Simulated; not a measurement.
A run of the program is set up as follows.

The input input.yaml:

```yaml
crystal:
  lattice:
    - [0.0, 3.3, 3.3]
    - [3.3, 0.0, 3.3]
    - [3.3, 3.3, 0.0]
  atoms:
    - { symbol: Br, position: [0.5, 0.5, 0.5] }
    - { symbol: K, position: [0.0, 0.0, 0.0] }
kpoints:
  mp_grid: { grid: [7, 7, 7] }
  band_path:
    path:
      - [0.0, 0.0, 0.0]
      - [0.5, 0.0, 0.5]
      - [0.5, 0.25, 0.75]
      - [0.375, 0.375, 0.75]
      - [0.0, 0.0, 0.0]
      - [0.5, 0.5, 0.5]
      - [0.625, 0.25, 0.625]
      - [0.5, 0.25, 0.75]
    npoints: 10
scf:
  occupations: { method: fermi_dirac, width: 0.05 }
hamiltonian:
  xc: r2scan
  pseudopotentials: { kind: all_electron, lapw: { basis_error: 0.001 } }
output:
  forces: true
  stress: true
  eigenvalues: true
```

Potentials or basis: all-electron LAPW, scalar-relativistic.

Command:

```bash
$ dft run input.yaml --threads 1 --pin off --max-ram 3072MiB --backend cpu --events-out ev --progress --plain --runs-dir out
```

**Question.** Estimate the pressure.

**Answer.** 0.1 GPa.

**Question.** Estimate the band gap along the path.

**Answer.** 5.08 eV, direct.

Levels at the corners of the path, in eV from the valence-band top:
| point | band 15 | band 16 | band 17 | band 18 | band 19 | band 20 |
| --- | --- | --- | --- | --- | --- | --- |
| Γ | 0.00 | 0.00 | 0.00 | 5.08 | 8.24 | 8.24 |
| X | -0.82 | -0.29 | -0.29 | 6.36 | 8.03 | 10.13 |
| W | -0.59 | -0.59 | -0.53 | 7.94 | 7.94 | 9.12 |
| K | -0.70 | -0.64 | -0.33 | 7.12 | 9.00 | 9.05 |
| Γ | 0.00 | 0.00 | 0.00 | 5.08 | 8.24 | 8.24 |
| L | -1.17 | -0.33 | -0.33 | 7.13 | 8.87 | 10.51 |
| U | -0.70 | -0.64 | -0.33 | 7.12 | 9.00 | 9.05 |
| W | -0.59 | -0.59 | -0.53 | 7.94 | 7.94 | 9.12 |

r2SCAN opens gaps a little over a GGA but as a rule still falls short of measured ones.

Timing: a run of the r2SCAN band structure behind this (2 atoms in its input) needed 9.3 s on one thread of Arm Neoverse V1, with a peak memory of 0.29 GiB. The host was shared, so the time is rough. The program was a development build.
